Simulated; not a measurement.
The following input was run with an electronic-structure code.

```yaml
crystal:
  lattice:
    - [1.4449992602, 0.8342707119, 5.46667]
    - [-1.4449992602, 0.8342707119, 5.46667]
    - [0.0, -1.6685414237, 5.46667]
  atoms:
    - { symbol: W, position: [0.0, 0.0, 0.0] }
    - { symbol: "N", position: [0.177, 0.177, 0.177] }
    - { symbol: "N", position: [0.823, 0.823, 0.823] }
basis:
  ecutwfc: 420
kpoints:
  mp_grid: { grid: [9, 9, 9] }
hamiltonian:
  xc: pbe
  dispersion: d3bj
scf:
  occupations: { method: gaussian, width: 0.1 }
output:
  forces: true
  stress: true
  eigenvalues: true
```

Launched with
```bash
dft run input.yaml --threads 1 --pin off --max-ram 2560MiB --backend cpu --events-out ev --progress --plain --runs-dir out
```

Level of theory: DFT PBE+D3(BJ), scalar-relativistic, plane waves, PAW.

Part of what the program printed, abridged:

```
Pseudopotentials: kind: paw
Pseudopotential: W, paw, valence charge 14, recommended cutoff 420 eV (normal)
Pseudopotential: N, paw, valence charge 5, recommended cutoff 420 eV (normal)
Functional definition: PBE
Crystal: 3 atoms, lattice volume = 39.541 Å³
Basis set: ecut = 420 eV, 781 PW (Γ), FFT grids on a1−a3, a2−a3, a3, exchange–correlation on 40×40×80 points (8 copies of the dense FFT grid, shifted against one another)
Bands: 16, of which v1, the nominal top of the filled ones, is band 12 counted from 1 (11 counted from 0)
Symmetry: 12 space group operations
Space group: R-3m (ITA 166), of the structure as read, at distance tolerance 3.4e-5 Å
k-points: 85 of 729
Initial density: superposition of atomic densities (neutral atoms: chi_scale 0, normalization atom), corrected by the library's trained network
Initial wavefunctions: pseudopotential atomic-orbital guess
Functional: x = pbe(κ = 0.804, μ = 0.21951497), c = pbe(β = 0.06672455)
SCF iter   1: F=—  HF=-11145.267724 eV  |F-HF|=—  |Δ(HF+E_count)|=         —  Δρ=1.57e-2  dr2=2.15e-1  ethr=1.77e-3  ⟨swp⟩=5.1  Hψ=5875  notcnv=0
SCF iter   2: F=—  HF=-11145.261118 eV  |F-HF|=—  |Δ(HF+E_count)|=   6.61e-3  Δρ=1.13e-2  dr2=1.57e-1  ethr=8.96e-4  ⟨swp⟩=1.0  Hψ=2040  notcnv=0
SCF iter   3: F=—  HF=-11145.246878 eV  |F-HF|=—  |Δ(HF+E_count)|=   1.42e-2  Δρ=3.32e-3  dr2=3.37e-3  ethr=6.56e-4  ⟨swp⟩=1.1  Hψ=1410  notcnv=0
SCF iter   4: F=—  HF=-11145.246796 eV  |F-HF|=—  |Δ(HF+E_count)|=   8.20e-5  Δρ=7.38e-4  dr2=3.17e-4  ethr=1.40e-5  ⟨swp⟩=1.0  Hψ=1893  notcnv=0
SCF iter   5: F=—  HF=-11145.246797 eV  |F-HF|=—  |Δ(HF+E_count)|=   9.63e-7  Δρ=2.23e-4  dr2=1.43e-5  ethr=1.32e-6  ⟨swp⟩=1.0  Hψ=1362  notcnv=0
SCF iter   6: F=—  HF=-11145.246803 eV  |F-HF|=—  |Δ(HF+E_count)|=   6.15e-6  Δρ=5.48e-5  dr2=5.25e-7  ethr=5.97e-8  ⟨swp⟩=2.2  Hψ=2294  notcnv=0
SCF iter   7: F=-11145.246803 eV  HF=-11145.246803 eV  |F-HF|=2.85e-9  |Δ(HF+E_count)|=   1.40e-7  Δρ=8.43e-6  dr2=1.33e-8  ethr=4.17e-10  ⟨swp⟩=5.2  Hψ=5669  notcnv=0
WARN: dispersion: an atom stands within reach of a switch of its C6 between two reference coordination numbers of its element: through that C6 alone, e_disp changes by 0.025 eV or more while the distances to its neighbours run over a stretch of 0.05 Å that contains this geometry (sites counted from 0 in the run's list of atoms or, in a supercell that it derives, in that cell's: here a list of 3) — site 0 (W): coordination number 6.251 (about 5.91 to 6.59 with every neighbour 0.05 Å farther or nearer), switch near 6.422 between the references 1.929 (weight 1.00) and 10.915 (weight 0.00), e_disp changing by some 0.14 eV. This is how the published method behaves, and the energy and the forces s ...
SCF 1 converged in 7 iterations: F = -11145.246803 eV  dr2 = 1.33e-8
SCF converged after 7 iterations
Free energy (F): -11145.246803 eV
Harris-Foulkes:  -11145.246803 eV  (|F-HF|=2.85e-9)
Internal energy: -11145.235309 eV  (E = F + TS)
E sigma→0 (E₀):  -11145.241056 eV
Entropy (-TS):   -0.011494 eV (-3.831 meV/atom)
Fermi energy:    11.771303 eV
--- Per-component energies (eV) ---
  E_band       = -199.520526
  E_kinetic    = 685.402116
  E_local      = -1247.215736  (includes V_loc(G=0)·N_el)
  E_nonlocal   = 96.223824
  E_hartree    = 402.766966
  E_xc         = -379.095154
  E_vxc        = -380.856985  (∫ρ·V_xc dr)
  E_paw        = -8812.954519  (= ΣΔE_a)
  E_vpaw       = -158.609255  (= ΣTr[D̂ρ^β])
  E_aug_tail   = 0.000090  (compensation charges beyond the density's cutoff)
  E_ewald      = -1889.484441
  E_disp       = -0.878455  (pairwise vdW)
  E_smearing   = -0.011494  (= −TS)
--- Forces (eV/Å), atoms counted from 1 ---
  atom   1  W      0.00000000     0.00000000     0.00000000
  atom   2  N      0.00000000     0.00000000     0.38280825
  atom   3  N      0.00000000     0.00000000    -0.38280825
--- Stress (GPa, compression-positive) ---
      -23.239217       0.000000       0.000000
        0.000000     -23.239217       0.000000
        0.000000       0.000000     -21.234212
  P = ⅓ Tr σ = -22.5709 GPa (-225.709 kbar)
--- Band table (eV; the first three rows and the last of 85) ---
  k-point 0: bands = ["-62.6719", "-27.1630", "-26.3013", "-26.3013", "-8.3554", "3.6496", "5.4324", "6.5892", "6.5892", "7.3881", "10.7791", "11.4870", "11.4870", "13.7451", "14.0965", "14.0965"]
  k-point 1: bands = ["-62.6653", "-27.1513", "-26.3911", "-26.3223", "-8.1489", "3.2213", "5.2615", "5.9423", "6.3168", "8.9988", "10.9451", "11.1371", "11.8847", "13.0749", "13.4010", "13.9729"]
  k-point 2: bands = ["-62.6485", "-27.1214", "-26.6137", "-26.3750", "-7.5420", "1.4626", "5.1549", "5.7286", "7.1438", "10.1312", "10.5194", "11.3491", "11.9306", "12.6832", "13.0171", "13.6969"]
  k-point 84: bands = ["-62.6653", "-27.1518", "-26.3911", "-26.3223", "-8.1121", "2.8374", "4.6684", "6.3297", "7.0220", "8.8572", "11.0359", "11.4322", "11.8572", "13.4348", "13.7238", "13.9264"]
```

Self-consistency was reached.

Time: 1.7 s on 1 thread of Intel(R) Xeon(R) 6975P-C (Granite Rapids), on a shared host, peak memory 0.4 GiB.

The k mesh is coarse. Spin–orbit coupling is left out, which can shift energies with elements as heavy as these. An atom lies near a switch of its D3 coefficient C6 between reference coordination numbers, so the dispersion energy changes steeply there and can make or shift the minimum.